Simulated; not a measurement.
Space group P6_3/mmc (No. 194). a = 3.203 Å, b = 3.203 Å, c = 11.260 Å, α = 90.00°, β = 90.00°, γ = 120.00°
```tsv
atom	site	symmetry	x	y	z
Ti	4f	3m.	0.3333	0.6667	0.0991
C	2a	-3m.	0.0000	0.0000	0.0000
S	2d	-6m2	0.6667	0.3333	0.2500
```

Equation of state of this Ti$_{2}$CS structure (not necessarily the ground state), with shape and atoms relaxed at each volume where symmetry leaves them free. It has no gap at any of these volumes. The calculation used an electronic-structure code, DFT PBE, scalar-relativistic, plane waves, PAW.

Cutoff 420 eV; k points 12×12×4 on the computed 8-atom cell (Γ-centred); Gaussian smearing, width 0.10 eV; no spin polarisation.

```
V (Å³/atom) E − E(largest V) (meV/atom) P (GPa)
     11.006                        66.79    30.00
     11.381                         7.84    20.62
     11.756                       -30.83    12.63
     12.131                       -52.19     5.81
     12.506                       -58.81     0.01
     12.881                       -52.86    -4.94
     13.257                       -36.19    -9.16
     13.757                         0.00   -13.83
```

Problem. Fit a third-order Birch–Murnaghan equation to E(V).

Solution. V0 = 12.51 Å³/atom, B0 = 178 GPa, B0' = 4.3.

Cost: 8 runs of about 8.3 core-minutes in all, on Arm Neoverse V2 (shared hosts).